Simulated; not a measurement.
Band structure of P2W

```xyz
6
Lattice="4.2500 -1.5840 0.0000 4.2500 1.5840 0.0000 -3.6613 0.0000 6.5066" Properties=species:S:1:pos:R:3 pbc="T T T"
P     1.0848    0.0000    0.1568
P     3.7539    0.0000    6.3498
P     3.6370    0.0000    2.5818
P     1.2017    0.0000    3.9248
W     6.0807    0.0000    1.9097
W    -1.2420    0.0000    4.5969
```

Atom numbers follow the list: P1, P2, P3, P4, W5, W6.

The cell is COD entry 1537276, as deposited and not checked against the literature; nothing was relaxed.

Spin–orbit coupling is left out, though it moves levels of the heavy atoms by tenths of an eV or more.

Method: DFT, PBE, all-electron LAPW, scalar-relativistic.

Numerical set-up: a Γ-centred 9×9×5 k mesh, Fermi–Dirac smearing of 0.03 eV, basis error target 1 meV/atom, no spin polarisation.

Points in fractions of the reciprocal vectors of this cell: Γ (0, 0, 0), C (-0.296, 0.296, 0), C2 (-0.704, -0.296, 0), Y2 (-0.5, -0.5, 0), M2 (-0.5, -0.5, 0.5), D (-0.73, -0.27, 0.5), D2 (-0.27, 0.27, 0.5), A (0, 0, 0.5). The path joins them by straight lines in the order Γ–C–C2–Y2–Γ–M2–D–D2–A; legs that retrace an earlier one aren't tabulated. Energies are in eV from the Fermi level.

Question: Metal or insulator at this level of theory?

Answer: No gap opens: metallic or semimetallic.

Question: Tabulate bands 60 to 67, counted from the lowest band of the run, along the path.

Answer: 
```json
{"k (1/Å)": "0.00", "point": "Γ", "band 60": "-3.00", "band 61": "-2.33", "band 62": "-2.16", "band 63": "-1.75", "band 64": "-0.31", "band 65": "0.45", "band 66": "1.01", "band 67": "1.77"}
{"k (1/Å)": "0.29", "point": "", "band 60": "-3.19", "band 61": "-3.16", "band 62": "-2.38", "band 63": "-1.84", "band 64": "-0.13", "band 65": "0.49", "band 66": "0.91", "band 67": "1.99"}
{"k (1/Å)": "0.59", "point": "", "band 60": "-3.65", "band 61": "-3.24", "band 62": "-2.77", "band 63": "-2.18", "band 64": "-0.15", "band 65": "0.82", "band 66": "0.88", "band 67": "2.39"}
{"k (1/Å)": "0.88", "point": "", "band 60": "-3.43", "band 61": "-3.08", "band 62": "-3.06", "band 63": "-2.45", "band 64": "0.04", "band 65": "0.43", "band 66": "1.28", "band 67": "2.15"}
{"k (1/Å)": "1.17", "point": "C", "band 60": "-3.08", "band 61": "-2.97", "band 62": "-2.78", "band 63": "-2.26", "band 64": "-0.33", "band 65": "0.09", "band 66": "1.21", "band 67": "1.78"}
{"k (1/Å)": "1.40", "point": "", "band 60": "-3.47", "band 61": "-3.18", "band 62": "-2.57", "band 63": "-2.36", "band 64": "0.02", "band 65": "0.65", "band 66": "1.46", "band 67": "2.23"}
{"k (1/Å)": "1.63", "point": "", "band 60": "-3.67", "band 61": "-3.48", "band 62": "-2.79", "band 63": "-1.99", "band 64": "0.35", "band 65": "1.60", "band 66": "1.74", "band 67": "2.06"}
{"k (1/Å)": "1.86", "point": "", "band 60": "-3.47", "band 61": "-3.18", "band 62": "-2.57", "band 63": "-2.36", "band 64": "0.02", "band 65": "0.65", "band 66": "1.46", "band 67": "2.23"}
{"k (1/Å)": "2.10", "point": "C2", "band 60": "-3.08", "band 61": "-2.97", "band 62": "-2.78", "band 63": "-2.26", "band 64": "-0.33", "band 65": "0.09", "band 66": "1.21", "band 67": "1.78"}
{"k (1/Å)": "2.30", "point": "", "band 60": "-2.67", "band 61": "-2.52", "band 62": "-2.33", "band 63": "-2.02", "band 64": "-0.52", "band 65": "0.45", "band 66": "0.63", "band 67": "1.57"}
{"k (1/Å)": "2.50", "point": "", "band 60": "-2.60", "band 61": "-2.15", "band 62": "-1.94", "band 63": "-1.50", "band 64": "-0.67", "band 65": "-0.05", "band 66": "0.98", "band 67": "1.85"}
{"k (1/Å)": "2.70", "point": "", "band 60": "-2.37", "band 61": "-1.60", "band 62": "-1.57", "band 63": "-1.10", "band 64": "-0.80", "band 65": "-0.30", "band 66": "1.46", "band 67": "2.03"}
{"k (1/Å)": "2.91", "point": "Y2", "band 60": "-2.22", "band 61": "-1.91", "band 62": "-1.20", "band 63": "-1.04", "band 64": "-0.44", "band 65": "-0.26", "band 66": "1.53", "band 67": "1.93"}
{"k (1/Å)": "3.12", "point": "", "band 60": "-2.38", "band 61": "-2.29", "band 62": "-1.48", "band 63": "-1.42", "band 64": "-0.16", "band 65": "0.01", "band 66": "1.53", "band 67": "1.56"}
{"k (1/Å)": "3.33", "point": "", "band 60": "-2.65", "band 61": "-2.20", "band 62": "-2.08", "band 63": "-1.97", "band 64": "0.05", "band 65": "0.74", "band 66": "1.02", "band 67": "1.44"}
{"k (1/Å)": "3.54", "point": "", "band 60": "-2.78", "band 61": "-2.45", "band 62": "-2.16", "band 63": "-1.78", "band 64": "-0.14", "band 65": "0.59", "band 66": "1.11", "band 67": "1.67"}
{"k (1/Å)": "3.75", "point": "Γ", "band 60": "-3.00", "band 61": "-2.33", "band 62": "-2.16", "band 63": "-1.75", "band 64": "-0.31", "band 65": "0.45", "band 66": "1.01", "band 67": "1.77"}
{"k (1/Å)": "3.94", "point": "", "band 60": "-2.97", "band 61": "-2.28", "band 62": "-2.22", "band 63": "-1.80", "band 64": "-0.27", "band 65": "0.63", "band 66": "1.16", "band 67": "1.66"}
{"k (1/Å)": "4.13", "point": "", "band 60": "-3.00", "band 61": "-2.30", "band 62": "-1.98", "band 63": "-1.95", "band 64": "-0.20", "band 65": "0.89", "band 66": "1.29", "band 67": "1.43"}
{"k (1/Å)": "4.31", "point": "", "band 60": "-2.51", "band 61": "-2.22", "band 62": "-1.99", "band 63": "-1.45", "band 64": "-0.22", "band 65": "0.72", "band 66": "1.12", "band 67": "1.25"}
{"k (1/Å)": "4.50", "point": "M2", "band 60": "-2.40", "band 61": "-1.94", "band 62": "-1.89", "band 63": "-1.02", "band 64": "-0.43", "band 65": "0.64", "band 66": "1.08", "band 67": "1.19"}
{"k (1/Å)": "4.72", "point": "", "band 60": "-2.45", "band 61": "-2.29", "band 62": "-1.74", "band 63": "-1.18", "band 64": "-1.02", "band 65": "0.76", "band 66": "0.93", "band 67": "1.99"}
{"k (1/Å)": "4.95", "point": "", "band 60": "-3.06", "band 61": "-2.35", "band 62": "-2.21", "band 63": "-1.63", "band 64": "-0.71", "band 65": "0.90", "band 66": "0.96", "band 67": "1.53"}
{"k (1/Å)": "5.18", "point": "", "band 60": "-3.24", "band 61": "-3.00", "band 62": "-2.34", "band 63": "-2.04", "band 64": "-0.21", "band 65": "0.85", "band 66": "1.09", "band 67": "1.72"}
{"k (1/Å)": "5.41", "point": "D", "band 60": "-3.64", "band 61": "-3.41", "band 62": "-2.77", "band 63": "-2.23", "band 64": "-0.34", "band 65": "1.02", "band 66": "1.35", "band 67": "2.17"}
{"k (1/Å)": "5.62", "point": "", "band 60": "-3.41", "band 61": "-3.11", "band 62": "-2.57", "band 63": "-2.18", "band 64": "-0.59", "band 65": "0.74", "band 66": "1.68", "band 67": "2.24"}
{"k (1/Å)": "5.84", "point": "", "band 60": "-3.17", "band 61": "-3.10", "band 62": "-2.74", "band 63": "-1.84", "band 64": "-0.92", "band 65": "0.74", "band 66": "1.41", "band 67": "2.18"}
{"k (1/Å)": "6.06", "point": "", "band 60": "-3.41", "band 61": "-3.11", "band 62": "-2.57", "band 63": "-2.18", "band 64": "-0.59", "band 65": "0.74", "band 66": "1.68", "band 67": "2.24"}
{"k (1/Å)": "6.27", "point": "D2", "band 60": "-3.64", "band 61": "-3.41", "band 62": "-2.77", "band 63": "-2.23", "band 64": "-0.34", "band 65": "1.02", "band 66": "1.35", "band 67": "2.17"}
{"k (1/Å)": "6.54", "point": "", "band 60": "-3.33", "band 61": "-3.24", "band 62": "-3.18", "band 63": "-2.48", "band 64": "-0.86", "band 65": "1.06", "band 66": "1.58", "band 67": "1.79"}
{"k (1/Å)": "6.81", "point": "", "band 60": "-3.40", "band 61": "-3.20", "band 62": "-2.94", "band 63": "-2.52", "band 64": "-1.11", "band 65": "0.69", "band 66": "1.03", "band 67": "2.38"}
{"k (1/Å)": "7.07", "point": "", "band 60": "-3.43", "band 61": "-2.99", "band 62": "-2.12", "band 63": "-1.78", "band 64": "-1.27", "band 65": "0.77", "band 66": "1.46", "band 67": "2.45"}
{"k (1/Å)": "7.34", "point": "A", "band 60": "-3.01", "band 61": "-2.96", "band 62": "-1.54", "band 63": "-1.48", "band 64": "-1.05", "band 65": "1.48", "band 66": "1.71", "band 67": "2.07"}
```

Run time: the run behind this (6 atoms in its input) took 2 min of wall time on 2 threads (processor not recorded). The program was a development build.
